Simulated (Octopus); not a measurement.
## AlAs under changes of volume

One of the cells (22.675 Å³/atom); the others are scaled copies at fixed shape and fractional positions:

```
As Al
1.0
     0.00000    2.83040    2.83040
     2.83040    0.00000    2.83040
     2.83040    2.83040    0.00000
As Al
1 1
Cartesian
  4.2456 4.2456 4.2456
  0.0000 0.0000 0.0000
```

| Property | Result |
| --- | --- |
| Program | Octopus 16.4 |
| Functional | PBEsol |
| Potentials or basis | pseudodojo_pbesol (PseudoDojo 0.4, PBEsol) |
| Grid spacing | 0.129 Å |
| k mesh | 8 × 8 × 8 |
| Occupations | fermi-dirac, width 0.05 eV |
| Spin | no spin polarisation |

```tsv
volume (Å³/atom)	energy over the lowest point (meV/atom)	gap on the mesh (eV)
21.314	34.86	1.21
21.768	?	?
22.221	8.08	1.29
22.675	1.43	1.33
23.128	0.00	1.36
23.582	2.46	1.39
24.035	7.80	1.42
```

Problem. What does the run at 21.768 Å³/atom give?

Solution. Energy over the lowest point 19.00 meV/atom; gap on the mesh 1.25 eV.

Worked out: A Birch-Murnaghan fit of order 3 (a polynomial in V^(-2/3)) to the other rows has its minimum at 23.09 Å³/atom with B0 = V·E''(V) = 71 GPa and B' = 4.2. It gives 18.69 meV/atom at 21.768 Å³/atom, against the run's 19.00. A straight line through the other rows of the gap, of slope 1.74 eV per unit of ln V, gives 1.25 eV, against the run's 1.25.

Energies are extrapolated to zero smearing.

A mesh can miss the band edges. Spin-orbit coupling on As is left out.

Cost: 7 timed runs behind this (PBEsol equation of state; inputs of 2 atoms) took 6.2 to 8.9 min of wall time each (median 6.6 min), on one thread of AMD EPYC 7R43 (Zen 3). Launch command: `OMP_NUM_THREADS=1 octopus > out.log`. The hosts were shared, so the times are rough.
